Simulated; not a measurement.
# C: input and output of an SCF run

We look at C: the coordinates of a database entry, unrelaxed (space group P6/mmm), with 10 atoms per cell. Forces or pressure are large there, so the entry is far from the computed equilibrium and may be faulty or of a sample under other conditions. Source: COD entry 9014004, which need not be the ambient phase.

The calculation used DFT, LDA, PAW, plane waves, scalar-relativistic.

The input:

```yaml
crystal:
  lattice:
    - [4.88999817, 0.0, 0.0]
    - [-2.44499909, 4.23486264, 0.0]
    - [0.0, 0.0, 3.88]
  atoms:
    - { symbol: C, position: [0.66666667, 0.33333333, 0.184] }
    - { symbol: C, position: [0.33333333, 0.66666667, 0.184] }
    - { symbol: C, position: [0.66666667, 0.33333333, 0.816] }
    - { symbol: C, position: [0.33333333, 0.66666667, 0.816] }
    - { symbol: C, position: [0.5, 0.5, 0.34] }
    - { symbol: C, position: [0.0, 0.5, 0.34] }
    - { symbol: C, position: [0.5, 0.0, 0.34] }
    - { symbol: C, position: [0.5, 0.5, 0.66] }
    - { symbol: C, position: [0.5, 0.0, 0.66] }
    - { symbol: C, position: [0.0, 0.5, 0.66] }
hamiltonian:
  xc: lda
  pseudopotentials: { kind: paw }
basis:
  ecutwfc: 420
kpoints:
  mp_grid: { grid: [4, 4, 5] }
scf:
  occupations: { method: cold, width: 1.2 }
  lower_state_search: "off"
  max_iter: 70
output:
  forces: true
  stress: true
```

Launched as:
```sh
dft run input.yaml --threads 2 --pin off --max-ram 5120MiB --backend cpu --events-out ev --progress --plain --runs-dir out
```

What the program printed (shortened):

```
band count auto-derived: 32 (N_el = 40.0; filled up to band 20; 30 by the electrons, moments and atoms)
Pseudopotentials: kind: paw
Pseudopotential: C, paw, valence charge 4, recommended cutoff 420 eV (normal), C.paw
Functional definition: SPW92
Crystal: 10 atoms, lattice volume = 80.349 Å³
Basis set: ecut = 420 eV, 1603 PW (Γ)
Bands: 32, of which v1, the nominal top of the filled ones, is band 20 counted from 1 (19 counted from 0)
Symmetry: 24 space group operations
Space group: P6/mmm (ITA 191), of the structure as read, at distance tolerance 4.3e-5 Å
k-points: 12 of 80
Non-local potential: C, projectors of the file, l = 0: 2, l = 1: 2, l = 2: 1
PAW frozen core: C, regenerated for the run's functional, and the local potential with it (the file was generated under x = pbe(κ = 0.804, μ = 0.2195149727645171), c = pbe(β = 0.06672455060314922))
Initial density: superposition of atomic densities (neutral atoms: chi_scale 0, normalization atom), corrected by the library's trained network
Initial wavefunctions: pseudopotential atomic-orbital guess
Functional: x = slater, c = lda
SCF iter   1: F=—  HF=-2423.013836 eV  |F-HF|=—  |Δ(HF+E_count)|=         —  Δρ=1.41e-2  dr2=1.83e-1  ethr=1.77e-3  ⟨swp⟩=5.9  Hψ=1762  notcnv=0
preconditioner: auto → Kerker (q_TF=auto, 2.429 Å⁻¹)  [metal: Δε(μ)=1.106 eV  Ē_g=15.976 eV  σ=1.200 eV  W_gap=0.37  n_scr=20 (ndim 8)  ℏωp=26.2 eV  f_vac=0.111  D(μ)=0.49/eV (n_scr^D=0)]
SCF iter   2: F=—  HF=-2422.971892 eV  |F-HF|=—  |Δ(HF+E_count)|=   4.19e-2  S|Δr|=    0.00e0  Δρ=8.20e-3  dr2=6.88e-2  ethr=4.57e-4  ⟨swp⟩=1.0  Hψ=480  notcnv=0
SCF iter   3: F=—  HF=-2422.952567 eV  |F-HF|=—  |Δ(HF+E_count)|=   1.93e-2  S|Δr|=    0.00e0  Δρ=1.78e-3  dr2=6.49e-3  ethr=1.72e-4  ⟨swp⟩=2.2  Hψ=505  notcnv=0
SCF iter   4: F=—  HF=-2422.953218 eV  |F-HF|=—  |Δ(HF+E_count)|=   6.51e-4  S|Δr|=    0.00e0  Δρ=9.23e-4  dr2=2.09e-3  ethr=1.62e-5  ⟨swp⟩=1.3  Hψ=412  notcnv=0
SCF iter   5: F=—  HF=-2422.953975 eV  |F-HF|=—  |Δ(HF+E_count)|=   7.58e-4  S|Δr|=    0.00e0  Δρ=3.24e-4  dr2=1.56e-4  ethr=5.23e-6  ⟨swp⟩=2.6  Hψ=560  notcnv=0
SCF iter   6: F=—  HF=-2422.954053 eV  |F-HF|=—  |Δ(HF+E_count)|=   7.79e-5  S|Δr|=    0.00e0  Δρ=9.83e-5  dr2=1.28e-5  ethr=3.89e-7  ⟨swp⟩=2.1  Hψ=589  notcnv=0
SCF iter   7: F=—  HF=-2422.954054 eV  |F-HF|=—  |Δ(HF+E_count)|=   8.34e-7  S|Δr|=    0.00e0  Δρ=2.66e-5  dr2=1.09e-6  ethr=3.19e-8  ⟨swp⟩=2.0  Hψ=537  notcnv=0
SCF iter   8: F=—  HF=-2422.954054 eV  |F-HF|=—  |Δ(HF+E_count)|=   1.93e-7  S|Δr|=    0.00e0  Δρ=8.57e-6  dr2=1.10e-7  ethr=2.73e-9  ⟨swp⟩=2.8  Hψ=600  notcnv=0
SCF iter   9: F=-2422.954054 eV  HF=-2422.954054 eV  |F-HF|=1.21e-8  |Δ(HF+E_count)|=   1.43e-7  S|Δr|=    0.00e0  Δρ=2.17e-6  dr2=4.73e-9  ethr=2.50e-10  ⟨swp⟩=4.0  Hψ=1089  notcnv=0
SCF 1 converged in 9 iterations: F = -2422.954054 eV  dr2 = 4.73e-9
  greatest PAW one-centre occupation: 0.685 electrons in one spin orbital (limit 2), on the C atom at site 8 (counted from 0), in its partial waves of l = 0
SCF converged after 9 iterations
Stability not checked: this state was not tested for a lower state beside it, because cold or Methfessel-Paxton smearing, or corrected tetrahedra, fill the levels in a way that the test cannot read (fill_not_monotonic; see scf.lower_state_search)
Free energy (F): -2422.954054 eV
Harris-Foulkes:  -2422.954054 eV  (|F-HF|=1.21e-8)
Internal energy: -2423.386005 eV  (E = F + TS)
E sigma→0 (E₀):  -2423.098038 eV
Entropy (-TS):   0.431951 eV (43.195 meV/atom)
Fermi energy:    7.733589 eV
Step filling:    the computed levels leave a gap of 0.8962 eV = 0.7 smearing widths at the electron count; against every level under it full and every level over it empty, smearing changes F+E_penalty+E_count by +167.214 meV and its σ→0 estimate by +23.230 meV
--- Per-component energies (eV) ---
  E_band       = -43.845889
  E_kinetic    = 934.101831
  E_local      = -1744.661459  (includes V_loc(G=0)·N_el)
  E_nonlocal   = 287.958424
  E_hartree    = 578.598283
  E_xc         = -482.176301
  E_vxc        = -599.890763  (∫ρ·V_xc dr)
  E_paw        = -920.494570  (= ΣΔE_a)
  E_vpaw       = -78.550273  (= ΣTr[D̂ρ^β])
  E_aug_tail   = 0.000103  (compensation charges beyond the density's cutoff)
  E_ewald      = -1077.340640
  E_core_change = 0.628325  (= ΣΔE_core)
  E_smearing   = 0.431951  (= −TS)
  E_closure    = -0.000000  (closes the sum)
  Σ components = -2422.954054   (vs F -2422.954054, Δ=0.00e0)
--- Forces (eV/Å), atoms counted from 1 ---
  atom   1  C      0.00000000    -0.00000000     1.05982945
  atom   2  C     -0.00000000     0.00000000     1.05982945
  atom   3  C      0.00000000    -0.00000000    -1.05982945
  atom   4  C      0.00000000     0.00000000    -1.05982945
  atom   5  C      0.00000000     0.00000000    -5.01222233
  atom   6  C     -0.00000000     0.00000000    -5.01222233
  atom   7  C     -0.00000000     0.00000000    -5.01222233
  atom   8  C      0.00000000     0.00000000     5.01222233
  atom   9  C      0.00000000     0.00000000     5.01222233
  atom  10  C     -0.00000000     0.00000000     5.01222233
  max |Σ_I F_I| component: 8.88e-16 eV/Å
--- Stress (GPa, compression-positive) ---
      -15.474610      -0.000000       0.000000
       -0.000000     -15.474610       0.000000
        0.000000       0.000000      90.091845
  P = ⅓ Tr σ = 19.7142 GPa (197.142 kbar)
```

Gaps of semilocal functionals run low against measured ones.

One setting is poor on purpose (cold smearing, width 1.2 eV), so the numbers aren't properties of the material.

The run took 1.9 s on 2 threads of Intel(R) Xeon(R) Platinum 8175M CPU @ 2.50GHz (Skylake/Cascade Lake) (shared host), peak memory 0.36 GiB.
